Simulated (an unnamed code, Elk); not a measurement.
## Core levels of YbPb

```xyz
2
Lattice="3.5956 0.0000 0.0000 0.0000 3.5956 0.0000 0.0000 0.0000 4.4430" Properties=species:S:1:pos:R:3 pbc="T T T"
Yb    1.7978    1.7978    2.2215
Pb    0.0000    0.0000    0.0000
```

Atoms are numbered in the order listed.

The cell is COD entry 1537924, as deposited and not checked against the literature; nothing was relaxed.

Where the f shell is localised, expect the real compound to differ from this run without U.

The calculation used DFT, PBE, all-electron APW+lo, Dirac cores, scalar-relativistic bands (Elk 11.2.3 with local patches).

Settings: a Γ-centred 8×8×7 k mesh, Fermi–Dirac smearing of 0.0816 eV, R·Kmax = 8 on the mean sphere radius, lmax = 10, no spin polarisation; the unnamed code's LAPW agrees with Elk's plain run of this crystal in finding no gap (where the two part, Elk's levels and gaps are left out).

Levels are Kohn–Sham eigenvalues in eV below the Fermi level. Cores are solved by the Dirac equation on point nuclei, without Breit or QED terms; the bands are scalar-relativistic. These are initial-state values: measured binding energies are usually larger (except deep s levels of the heaviest atoms), while splittings and shifts carry over better.

Yb1 (sphere radius 2.80 bohr, 68.29 e inside): 1s 61167.0, 2s 10355.1, 2p1/2 9875.7, 2p3/2 8828.5, 3s 2332.4, 3p1/2 2121.1, 3p3/2 1898.86, 3d3/2 1539.75, 3d5/2 1491.20, 4s 457.12, 4p1/2 371.65, 4p3/2 321.30, 4d3/2 180.85, 4d5/2 171.68

Problem. List the core levels of Pb2.

Solution. 1s 87977.4, 2s 15718.0, 2p1/2 15092.0, 2p3/2 12902.1, 3s 3769.2, 3p1/2 3487.2, 3p3/2 2998.6, 3d3/2 2536.1, 3d5/2 2432.2, 4s 849.82, 4p1/2 727.85, 4p3/2 608.24, 4d3/2 409.86, 4d5/2 387.54, 4f5/2 130.76, 4f7/2 125.73, 5s 139.22, 5p1/2 97.64, 5p3/2 75.29.

Problem. What are the spin–orbit splittings of the core shells of Pb2?

Solution. 2p 2189.9 eV, 3p 488.6 eV, 3d 103.9 eV, 4p 119.6 eV, 4d 22.3 eV, 4f 5.0 eV, 5p 22.3 eV.

Shifts from these values (positive: deeper below the Fermi level) under changes of the run:

```
               change  Yb1 1s (eV)  Yb1 4d5/2 (eV)  Pb2 1s (eV)  Pb2 5p3/2 (eV)
volume scaled by 0.98        +0.01           +0.01        +0.02           +0.02
    functional PBEsol       -23.67           -0.18       -30.17           -0.09
volume scaled by 1.04        -0.01           -0.02        -0.03           -0.04
volume scaled by 0.96        +0.01           +0.02        +0.03           +0.05
volume scaled by 1.02        -0.01           -0.01        -0.02           -0.02
       functional LDA       -53.95           -0.39       -69.18           -0.15
```

Wall-clock with 2 atoms in the input: unnamed code, 61 s, on one thread of Arm Neoverse N1 or Intel Xeon Platinum 8488C (Sapphire Rapids), where recorded. Some hosts were shared, and the unnamed code was a development build.
